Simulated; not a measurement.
# TaRu (Cmmm): notebook

The runs below take TaRu through relaxation of cell and atoms, single point, with BLYP+D4, PBE.

Program: an electronic-structure code. These are calculated values, not measurements. Logs are shortened: lines on timing, memory, paths and dates and some standing lists are left out, and cuts for length are marked.

**1. The crystal as given**

It takes space group Cmmm (No. 65, orthorhombic). Conventional cell: a = 3.308 Å, b = 4.683 Å, c = 4.162 Å, α = 90.00°, β = 90.00°, γ = 90.00°. Ta (site symmetry mmm) is surrounded by 4 Ru at 2.66 Å and 4 Ta at 2.87 Å. Ru (site symmetry mmm) is surrounded by 4 Ta at 2.66 Å and 4 Ru at 2.87 Å.

The cell comes from a database or a generator and needn't be the stable form of this composition.

**2. Relaxation of cell and atoms, BLYP+D4**

input.yaml reads:

```yaml
crystal:
  lattice:
    - [1.654122, -2.341613, 0.0]
    - [1.654122, 2.341613, 0.0]
    - [0.0, 0.0, 4.162423]
  atoms:
    - { symbol: Ta, position: [0.5, 0.5, 0.5] }
    - { symbol: Ru, position: [0.0, 0.0, 0.0] }
hamiltonian:
  xc: blyp
  pseudopotentials: { kind: paw }
  dispersion: d4
kpoints:
  mp_grid: { grid: [10, 10, 7] }
scf:
  occupations: { method: fermi_dirac, width: 0.05 }
output:
  forces: true
  stress: true
  eigenvalues: true
  write_density: true
  write_potential: true
  elf: true
  volumetric_format: npy
relax:
  f_tol: 0.01
  max_steps: 40
  cell: { stress_tol: 0.05 }
```

Potentials or basis: built-in PAW.

Run with:

```sh
$ dft run input.yaml --threads 2 --pin off --max-ram 5632MiB --backend cpu --events-out ev --progress --plain --runs-dir out
```

What it wrote:

```text
Warning: RAYON_NUM_THREADS=2 ignored (pool sized by the plan → 2); use --threads N
Engine: dft, aarch64-unknown-linux-gnu
Pseudopotentials: kind: paw
Pseudopotential: Ta, paw, valence charge 13, recommended cutoff 420 eV (normal), Ta.paw
Pseudopotential: Ru, paw, valence charge 16, recommended cutoff 420 eV (normal), Ru.paw
Functional definition: BLYP
  parameter beta = 0.0042
  parameter a = 0.04918
  parameter b = 0.132
  parameter c = 0.2533
  parameter d = 0.349
  exchange = b88_x(beta = beta)
  correlation = lyp_c(a = a, b = b, c = c, d = d)
Crystal: 2 atoms, lattice volume = 32.245 Å³
Basis set: ecut = 420 eV, 627 PW (Γ), exchange–correlation on 40×40×60 points (8 copies of the dense FFT grid, shifted against one another)
Bands: 19, of which v1, the nominal top of the filled ones, is band 15 counted from 1 (14 counted from 0)
Symmetry: 8 space group operations
Space group: Cmmm (ITA 65), of the structure as read, at distance tolerance 3.2e-5 Å
k-points: 124 of 700
Non-local potential: Ta, projectors of the file, l = 0: 3, l = 1: 2, l = 2: 2, l = 3: 1
Non-local potential: Ru, projectors of the file, l = 0: 3, l = 1: 2, l = 2: 2, l = 3: 1
PAW form: soft (Blöchl's): semilocal exchange-correlation on the pseudo side does not see the compensation charge
PAW frozen core: Ta, regenerated for the run's functional, and the local potential with it (the file was generated under x = pbe(κ = 0.804, μ = 0.2195149727645171), c = pbe(β = 0.06672455060314922))
PAW frozen core: Ru, regenerated for the run's functional, and the local potential with it (the file was generated under x = pbe(κ = 0.804, μ = 0.2195149727645171), c = pbe(β = 0.06672455060314922))
PAW one-centre angular grid: Ta, 590 points (default); XC on 64 Gauss nodes
PAW one-centre angular grid: Ru, 590 points (default); XC on 64 Gauss nodes
Initial density: superposition of atomic densities (neutral atoms: chi_scale 0, normalization atom), corrected by the library's trained network
Initial wavefunctions: pseudopotential atomic-orbital guess
Functional: x = b88, c = lyp
SCF iter   1: F=—  HF=-15850.357678 eV  |F-HF|=—  |Δ(HF+E_count)|=         —  Δρ=1.39e-2  dr2=6.61e-2  ethr=1.77e-3  ⟨swp⟩=5.5  Hψ=10239  notcnv=0
preconditioner: auto → none  [metal: Δε(μ)=0.001 eV  Ē_g=5.357 eV  σ=0.050 eV  W_gap=0.01  n_scr=6 (ndim 8)  ℏωp=23.6 eV  f_vac=0.000  D(μ)=2.45/eV (n_scr^D=22)  sad-step TF]
SCF iter   2: F=—  HF=-15850.348682 eV  |F-HF|=—  |Δ(HF+E_count)|=   9.00e-3  Δρ=7.33e-3  dr2=1.77e-2  ethr=2.28e-4  ⟨swp⟩=2.0  Hψ=3793  notcnv=0  defer=3
SCF iter   3: F=—  HF=-15850.345095 eV  |F-HF|=—  |Δ(HF+E_count)|=   3.59e-3  Δρ=1.18e-3  dr2=3.60e-4  ethr=6.12e-5  ⟨swp⟩=2.1  Hψ=3850  notcnv=0  defer=3
SCF iter   4: F=—  HF=-15850.345070 eV  |F-HF|=—  |Δ(HF+E_count)|=   2.55e-5  Δρ=5.43e-4  dr2=8.95e-5  ethr=1.24e-6  ⟨swp⟩=2.1  Hψ=3973  notcnv=0  defer=3
SCF iter   5: F=—  HF=-15850.345056 eV  |F-HF|=—  |Δ(HF+E_count)|=   1.38e-5  Δρ=5.95e-5  dr2=7.20e-7  ethr=3.08e-7  ⟨swp⟩=2.4  Hψ=3426  notcnv=0  defer=3
SCF iter   6: F=-15850.345056 eV  HF=-15850.345056 eV  |F-HF|=1.08e-8  |Δ(HF+E_count)|=   4.56e-7  Δρ=1.43e-5  dr2=3.76e-8  ethr=3.45e-10  ⟨swp⟩=9.9  Hψ=17540  notcnv=0
SCF 1 converged in 6 iterations: F = -15850.345056 eV  dr2 = 3.76e-8
relax step   1: F+E_penalty+E_count = -15850.34505624 eV  Δ(F+E_penalty+E_count) = +0.000e0 eV  max|allowed force component| = 4.145e-30 eV/Å  Δτ_max = 0.0000 Å  P = +0.897 GPa  Ω = 32.245 Å³  (6 SCF iters, dr2 threshold 1.00e-7 eV, accepted)
Crystal: 2 atoms, lattice volume = 32.467 Å³
Basis set: ecut = 420 eV, 635 PW (Γ), exchange–correlation on 40×40×60 points (8 copies of the dense FFT grid, shifted against one another)
Initial density: handed on by an earlier stage of this run
Initial wavefunctions: those handed on with the density
iter 1 solved again at ethr=6.69e-5 eV; its pass at ethr=3.10e-3 eV (dr2=1.94e-2 eV) is discarded
SCF iter   1: F=—  HF=-15850.352654 eV  |F-HF|=—  |Δ(HF+E_count)|=         —  Δρ=6.53e-3  dr2=1.94e-2  ethr=6.69e-5  ⟨swp⟩=1.0  Hψ=12949  notcnv=0
preconditioner: auto → none  [metal: Δε(μ)=0.011 eV  Ē_g=5.335 eV  σ=0.050 eV  W_gap=0.05  n_scr=6 (ndim 8)  ℏωp=23.5 eV  f_vac=0.000  D(μ)=2.46/eV (n_scr^D=22)]
[... 174 lines left out ...]
iter 5 did not close the SCF: its close was put off for the readings that it lacked (scf_convergence_deferred on its scf_iter line)
SCF iter   5: F=-15850.691974 eV  HF=-15850.691974 eV  |F-HF|=3.64e-12  |Δ(HF+E_count)|=  2.00e-11  Δρ=1.00e-7  dr2=1.13e-12  ethr=1.00e-12  ⟨swp⟩=1.0  Hψ=2360  notcnv=0
iter 6 did not close the SCF: its close was put off for the readings that it lacked (scf_convergence_deferred on its scf_iter line)
SCF iter   6: F=-15850.691974 eV  HF=-15850.691974 eV  |F-HF|=3.64e-12  |Δ(HF+E_count)|=  5.46e-12  Δρ=8.83e-9  dr2=1.12e-14  ethr=1.00e-12  ⟨swp⟩=1.0  Hψ=2356  notcnv=0
SCF iter   7: F=-15850.691974 eV  HF=-15850.691974 eV  |F-HF|=5.46e-12  |Δ(HF+E_count)|=  1.82e-12  Δρ=1.51e-9  dr2=6.11e-16  ethr=1.00e-12  ⟨swp⟩=3.0  Hψ=8536  notcnv=0
SCF 15 converged in 7 iterations: F = -15850.691974 eV  dr2 = 6.11e-16
relax step  15: F+E_penalty+E_count = -15850.69197358 eV  Δ(F+E_penalty+E_count) = -2.069e-6 eV  max|allowed force component| = 2.367e-29 eV/Å  Δτ_max = 0.0000 Å  P = -0.002 GPa  Ω = 32.146 Å³  energy of the carried Pulay correction = -6.718e-5 eV  (7 SCF iters, accepted)
iter 1 solved again at ethr=4.00e-8 eV; its pass at ethr=3.10e-3 eV (dr2=1.16e-5 eV) is discarded
SCF iter   1: F=—  HF=-15850.691953 eV  |F-HF|=—  |Δ(HF+E_count)|=         —  Δρ=3.14e-4  dr2=8.96e-7  ethr=4.00e-8  ⟨swp⟩=3.0  Hψ=17047  notcnv=0
SCF iter   2: F=—  HF=-15850.692119 eV  |F-HF|=—  |Δ(HF+E_count)|=   1.66e-4  Δρ=1.56e-4  dr2=2.15e-7  ethr=3.09e-9  ⟨swp⟩=1.0  Hψ=2356  notcnv=0
SCF iter   3: F=—  HF=-15850.692174 eV  |F-HF|=—  |Δ(HF+E_count)|=   5.55e-5  Δρ=5.98e-6  dr2=3.32e-9  ethr=7.43e-10  ⟨swp⟩=2.3  Hψ=2865  notcnv=0
SCF iter   4: F=—  HF=-15850.692175 eV  |F-HF|=—  |Δ(HF+E_count)|=   5.83e-8  Δρ=7.56e-7  dr2=3.77e-11  ethr=1.14e-11  ⟨swp⟩=2.8  Hψ=4091  notcnv=0
iter 5 did not close the SCF: its close was put off for the readings that it lacked (scf_convergence_deferred on its scf_iter line)
SCF iter   5: F=-15850.692175 eV  HF=-15850.692175 eV  |F-HF|=0.00e0  |Δ(HF+E_count)|=  7.49e-10  Δρ=1.60e-7  dr2=6.07e-12  ethr=1.00e-12  ⟨swp⟩=1.0  Hψ=2358  notcnv=0
iter 6 did not close the SCF: its close was put off for the readings that it lacked (scf_convergence_deferred on its scf_iter line)
SCF iter   6: F=-15850.692175 eV  HF=-15850.692175 eV  |F-HF|=0.00e0  |Δ(HF+E_count)|=  3.64e-12  Δρ=2.93e-8  dr2=2.18e-13  ethr=1.00e-12  ⟨swp⟩=1.0  Hψ=2356  notcnv=0
iter 7 did not close the SCF: its close was put off for the readings that it lacked (scf_convergence_deferred on its scf_iter line)
SCF iter   7: F=-15850.692175 eV  HF=-15850.692175 eV  |F-HF|=3.64e-12  |Δ(HF+E_count)|=  1.82e-12  Δρ=8.88e-9  dr2=5.75e-15  ethr=1.00e-12  ⟨swp⟩=1.0  Hψ=2356  notcnv=0
iter 8 did not close the SCF: its close was put off for the readings that it lacked (scf_convergence_deferred on its scf_iter line)
SCF iter   8: F=-15850.692175 eV  HF=-15850.692175 eV  |F-HF|=9.09e-12  |Δ(HF+E_count)|=  7.28e-12  Δρ=9.29e-10  dr2=2.38e-16  ethr=1.00e-12  ⟨swp⟩=1.0  Hψ=2356  notcnv=0
SCF iter   9: F=-15850.692175 eV  HF=-15850.692175 eV  |F-HF|=3.64e-12  |Δ(HF+E_count)|=  5.46e-12  Δρ=1.89e-10  dr2=1.03e-17  ethr=1.00e-12  ⟨swp⟩=2.1  Hψ=6978  notcnv=0
SCF 16 converged in 9 iterations: F = -15850.692175 eV  dr2 = 1.03e-17
relax step  16: F+E_penalty+E_count = -15850.69217450 eV  Δ(F+E_penalty+E_count) = -2.009e-4 eV  max|allowed force component| = 2.682e-29 eV/Å  Δτ_max = 0.0000 Å  P = +0.010 GPa  Ω = 32.146 Å³  stress off target by 3.49e-2 GPa  SCF on the basis re-selected at this cell (its energy is not comparable with the rows above)  (9 SCF iters)
basis re-selected at this cell: Δ(F+E_penalty+E_count) = -2.009e-4 eV, ΔP = +0.012 GPa vs the last step (what re-selecting the basis moved, of the pressure what is left beyond the Pulay correction that the steps carried, after the strain that the cell walked since its last selection, with what the two solves' SCF thresholds leave and, on support functions, any second-order correction that the steps lacked; it is no measure of the basis error at this ecutwfc). This SCF's stress stands 3.49e-2 GPa from its target on what of the cell is left free (relax.cell.stress_tol is 5.00e-2 GPa) and its largest allowed force component is 2.68e-29 eV/Å (relax.f_tol is 1.00e-2 eV/Å): within both
SCF converged after 9 iterations
Free energy (F): -15850.692175 eV
Harris-Foulkes:  -15850.692175 eV  (|F-HF|=3.64e-12)
Internal energy: -15850.676699 eV  (E = F + TS)
E sigma→0 (E₀):  -15850.684437 eV
Entropy (-TS):   -0.015476 eV (-7.738 meV/atom)
Fermi energy:    21.459996 eV
--- Per-component energies (eV) ---
  E_band       = -167.511830
  E_kinetic    = 881.695767
  E_local      = -1958.986011  (includes V_loc(G=0)·N_el)
  E_nonlocal   = 357.496282
  E_hartree    = 660.266374
  E_xc         = -402.572860
  E_vxc        = -434.981188  (∫ρ·V_xc dr)
  E_paw        = -11902.280008  (= ΣΔE_a)
  E_vpaw       = -333.269364  (= ΣTr[D̂ρ^β])
  E_aug_tail   = -0.000064  (compensation charges beyond the density's cutoff)
  E_ewald      = -3485.103602
  E_disp       = -1.516341  (pairwise vdW)
  E_core_change = 0.323766  (= ΣΔE_core)
  E_smearing   = -0.015476  (= −TS)
  E_closure    = 0.000000  (closes the sum)
  Σ components = -15850.692175   (vs F -15850.692175, Δ=0.00e0)
--- Forces (eV/Å), atoms counted from 1 ---
  atom   1  Ta    -0.00000000    -0.00000000     0.00000000
  atom   2  Ru     0.00000000     0.00000000     0.00000000
  max |Σ_I F_I| component: 4.73e-29 eV/Å
--- Stress (GPa, compression-positive) ---
        0.034946       0.000000       0.000000
        0.000000      -0.006359       0.000000
        0.000000       0.000000       0.001113
  P = ⅓ Tr σ = 0.0099 GPa (0.099 kbar)
--- Band table (eV; the first three rows and the last of 124) ---
  k-point 0: bands = ["-51.3088", "-46.9975", "-21.3046", "-21.2696", "-21.2693", "-13.4583", "-13.2896", "-13.2895", "13.1313", "15.8918", "16.1276", "19.1868", "19.1918", "20.1648", "21.7513", "23.2960", "25.6449", "25.7650", "25.7710"]
  k-point 1: bands = ["-51.3080", "-46.9975", "-21.3087", "-21.2679", "-21.2676", "-13.4887", "-13.2917", "-13.2916", "13.5018", "16.1328", "16.3111", "19.2644", "19.2688", "20.2604", "21.3383", "23.1775", "24.9178", "24.9221", "25.4470"]
  k-point 2: bands = ["-51.3063", "-46.9976", "-21.3179", "-21.2640", "-21.2637", "-13.5563", "-13.2965", "-13.2963", "14.5179", "16.6808", "16.8391", "19.4933", "19.4961", "20.3413", "20.4996", "22.5834", "23.5178", "23.5196", "24.9865"]
  k-point 123: bands = ["-51.2807", "-46.9525", "-21.4074", "-21.4073", "-21.2960", "-13.6954", "-13.6953", "-13.5196", "17.6132", "18.0506", "18.0520", "18.1520", "19.3758", "19.3791", "21.3221", "21.9154", "24.8510", "26.5281", "29.1951"]
--- Relaxed structure (14 steps of the walk, 14 accepted, 2 SCFs on fresh bases) ---
  F+E_penalty+E_count = -15850.69217450 eV   max|allowed force component| = 2.682e-29 eV/Å   (the final SCF, on the basis selected at the relaxed cell)
  cell:  # Å, volume = 32.1463 Å³
    - [2.1534811460398777, -2.1543426858919172, -1.344930400954306e-32]
    - [2.1534811460398777, 2.1543426858919172, 1.8253598699025848e-32]
    - [6.044749635843372e-33, 2.817734856291572e-32, 3.464536023513362]
  atoms:
    - { symbol: Ta, position: [0.5000000000000001, 0.5000000000000001, 0.5000000000000001] }
    - { symbol: Ru, position: [-3.173200116447797e-34, 1.4473264623841864e-34, 7.906648457422892e-82] }
```

It took 40 s on 2 threads of Arm Neoverse V1, shared host; peak memory 0.38 GiB.

Results:

- Free energy: -15850.6922 eV
- Relaxed volume: 16.07 Å³/atom
- Relaxed cell: a = 3.046 Å, b = 3.046 Å, c = 3.465 Å, α = 90.00°, β = 90.00°, γ = 90.02°
- Space group after relaxing (to 0.05 Å): P4/mmm (No. 123)
- Energy gained by relaxing: 173.6 meV/atom
- Ionic steps: 16
- Pressure after relaxing: 0.0 GPa
- Band gap on the k mesh: none (metal or under the smearing width)

Step by step:
| step | energy change (eV) | largest force (eV/Å) | volume (Å³) |
| --- | --- | --- | --- |
| 1 | 0.0000 | 0.0000 | 32.24 |
| 2 | -0.0056 | 0.0000 | 32.47 |
| 3 | -0.0166 | 0.0000 | 32.52 |
| 4 | -0.0560 | 0.0000 | 32.45 |
| 5 | -0.1287 | 0.0000 | 32.19 |
| 6 | -0.2109 | 0.0000 | 32.33 |
| 7 | -0.2587 | 0.0000 | 31.77 |
| 8 | -0.2616 | 0.0000 | 31.95 |
| 9 | -0.2617 | 0.0000 | 31.87 |
| 10 | -0.2617 | 0.0000 | 31.90 |
| 11 | -0.3191 | 0.0000 | 31.90 |
| 12 | -0.3415 | 0.0000 | 32.08 |
| 13 | -0.3466 | 0.0000 | 32.08 |
| 14 | -0.3469 | 0.0000 | 32.15 |
| 15 | -0.3469 | 0.0000 | 32.15 |
| 16 | -0.3471 | 0.0000 | 32.15 |

Final structure:
```
Ta Ru
1.0
     2.15348   -2.15434    0.00000
     2.15348    2.15434    0.00000
     0.00000    0.00000    3.46454
Ta Ru
1 1
Direct
  0.50000 0.50000 0.50000
  0.00000 0.00000 0.00000
```

Caveat: the plane-wave basis is chosen anew once the cell has moved, so the energies of steps on either side of that aren't comparable; pairwise dispersion overbinds metals, which lowers pressure and volume; the PAW data sets come from PBE, with cores solved anew for the run's functional, which leaves a small shift of forces and pressure. The run has no spin-orbit coupling, so splittings on Ta are missing.

**3. Single point, PBE**

input.yaml: that of step 2 with these lines changed.

```diff
@@ -9,5 +9,4 @@
 hamiltonian:
-  xc: blyp
+  xc: pbe
   pseudopotentials: { kind: paw }
-  dispersion: d4
 kpoints:
@@ -15,3 +14,3 @@
 scf:
-  occupations: { method: fermi_dirac, width: 0.05 }
+  occupations: { method: gaussian, width: 0.027 }
 output:
@@ -24,5 +23 @@
   volumetric_format: npy
-relax:
-  f_tol: 0.01
-  max_steps: 40
-  cell: { stress_tol: 0.05 }
```

Potentials or basis: built-in PAW.

Run with:

```sh
$ dft run input.yaml --threads 2 --pin off --max-ram 5632MiB --backend cpu --events-out ev --progress --plain --runs-dir out
```

Wall time 2.7 s (2 threads of Arm Neoverse V1, shared host); peak memory 0.36 GiB.

The run converged. Its results:

| Quantity | Value |
| --- | --- |
| Free energy | -15811.1892 eV |
| Pressure | -0.7 GPa |
| Band gap on the k mesh | none (metal or under the smearing width) |

Stress tensor (GPa, compression positive):
```
 0.23  0.00  0.00
 0.00 -2.61  0.00
 0.00  0.00  0.15
```

Levels at points of the mesh, in eV from the Fermi level:
```
             k point  band 12  band 13  band 14  band 15  band 16  band 17  band 18  band 19
  (0.00, 0.00, 0.00)    -2.67    -1.61    -0.34    -0.31     0.98     2.47     3.54     3.72
 (0.00, -0.50, 0.00)    -2.64    -1.87    -1.50    -0.76     0.01     2.86     3.44     3.93
(-0.50, -0.50, 0.00)    -4.10     0.52     1.09     1.87     3.07     4.03     5.23     6.53
```

Spin-orbit coupling is left out, which matters for the levels of Ta.

**4. Single point, PBE**

input.yaml: that of step 3 with these lines changed.

```diff
@@ -14,3 +14,3 @@
 scf:
-  occupations: { method: gaussian, width: 0.027 }
+  occupations: { method: gaussian, width: 0.028 }
 output:
@@ -19,5 +19 @@
   eigenvalues: true
-  write_density: true
-  write_potential: true
-  elf: true
-  volumetric_format: npy
```

Potentials or basis: built-in PAW.

Run with:

```sh
$ dft run input.yaml --threads 2 --pin off --max-ram 5632MiB --backend cpu --events-out ev --progress --plain --runs-dir out
```

What it wrote:

```text
Warning: RAYON_NUM_THREADS=2 ignored (pool sized by the plan → 2); use --threads N
Engine: dft, aarch64-unknown-linux-gnu
Pseudopotentials: kind: paw
Pseudopotential: Ta, paw, valence charge 13, recommended cutoff 420 eV (normal), Ta.paw
Pseudopotential: Ru, paw, valence charge 16, recommended cutoff 420 eV (normal), Ru.paw
Functional definition: PBE
  parameter kappa = 0.804
  parameter beta = 0.06672455060314922
  exchange = pbe_x(kappa = kappa, mu = beta*pi^2/3)
  correlation = pbe_c(beta = beta)
Crystal: 2 atoms, lattice volume = 32.245 Å³
Basis set: ecut = 420 eV, 627 PW (Γ), exchange–correlation on 40×40×60 points (8 copies of the dense FFT grid, shifted against one another)
Bands: 19, of which v1, the nominal top of the filled ones, is band 15 counted from 1 (14 counted from 0)
[... 34 lines left out ...]
  E_vxc        = -442.995660  (∫ρ·V_xc dr)
  E_paw        = -11857.624742  (= ΣΔE_a)
  E_vpaw       = -335.037253  (= ΣTr[D̂ρ^β])
  E_aug_tail   = -0.000025  (compensation charges beyond the density's cutoff)
  E_ewald      = -3474.973610
  E_smearing   = -0.000859  (= −TS)
  E_closure    = -0.000000  (closes the sum)
  Σ components = -15811.189256   (vs F -15811.189256, Δ=0.00e0)
--- Forces (eV/Å), atoms counted from 1 ---
  atom   1  Ta     0.00000000    -0.00000000     0.00000000
  atom   2  Ru    -0.00000000     0.00000000     0.00000000
  max |Σ_I F_I| component: 8.80e-30 eV/Å
--- Stress (GPa, compression-positive) ---
        0.230096       0.000000       0.000000
        0.000000      -2.612995      -0.000000
        0.000000      -0.000000       0.153916
  P = ⅓ Tr σ = -0.7430 GPa (-7.430 kbar)
--- Band table (eV; the first three rows and the last of 124) ---
  k-point 0: bands = ["-52.1036", "-47.3239", "-22.2106", "-22.0026", "-21.8313", "-13.8959", "-13.4698", "-13.3322", "12.3739", "15.1301", "16.9327", "17.8919", "18.9542", "20.2251", "20.2570", "21.5466", "23.0350", "24.1054", "24.2907"]
  k-point 1: bands = ["-52.1033", "-47.3245", "-22.2051", "-22.0018", "-21.8312", "-13.9114", "-13.4733", "-13.3320", "12.6277", "15.2398", "17.0223", "18.1081", "19.0344", "20.0895", "20.1939", "20.9909", "22.7072", "23.8953", "24.1931"]
  k-point 2: bands = ["-52.1026", "-47.3257", "-22.1928", "-22.0001", "-21.8312", "-13.9460", "-13.4811", "-13.3317", "13.3264", "15.4615", "17.2611", "18.7005", "19.2254", "19.6825", "19.8628", "20.1251", "21.8096", "23.4861", "23.9905"]
  k-point 123: bands = ["-52.0510", "-47.2287", "-22.1971", "-22.1522", "-22.1230", "-14.3064", "-13.8890", "-13.7979", "16.3829", "16.7211", "16.7446", "17.9235", "18.2721", "19.6714", "21.0251", "21.7038", "22.4760", "26.9892", "27.1456"]
```

Run time: 2 s. Hardware: 2 threads of Arm Neoverse V1, shared host; peak memory 0.35 GiB.

What came out:

* Free energy: -15811.1893 eV
* Pressure: -0.7 GPa
* Band gap on the k mesh: none (metal or under the smearing width)

Spin-orbit coupling is left out, which matters for the levels of Ta.

**5. The runs side by side**

```tsv
task	level	cell	smearing	gap on the mesh (eV)	pressure (GPa)
relaxation of cell and atoms	BLYP+D4	relaxed	fermi-dirac 0.05 eV	none	0.0
single point	PBE	as given	gaussian 0.027 eV	none	-0.7
single point	PBE	as given	gaussian 0.028 eV	none	-0.7
```

Alike in all rows: potentials or basis built-in PAW; no spin polarisation; k mesh 10 × 10 × 7; cutoff (eV) 420.

Caveats: the plane-wave basis is chosen anew once the cell has moved, so the energies of steps on either side of that aren't comparable (some runs); pairwise dispersion overbinds metals, which lowers pressure and volume (some runs); the PAW data sets come from PBE, with cores solved anew for the run's functional, which leaves a small shift of forces and pressure (some runs).

Absolute energies hang on the potentials; compare differences alone.
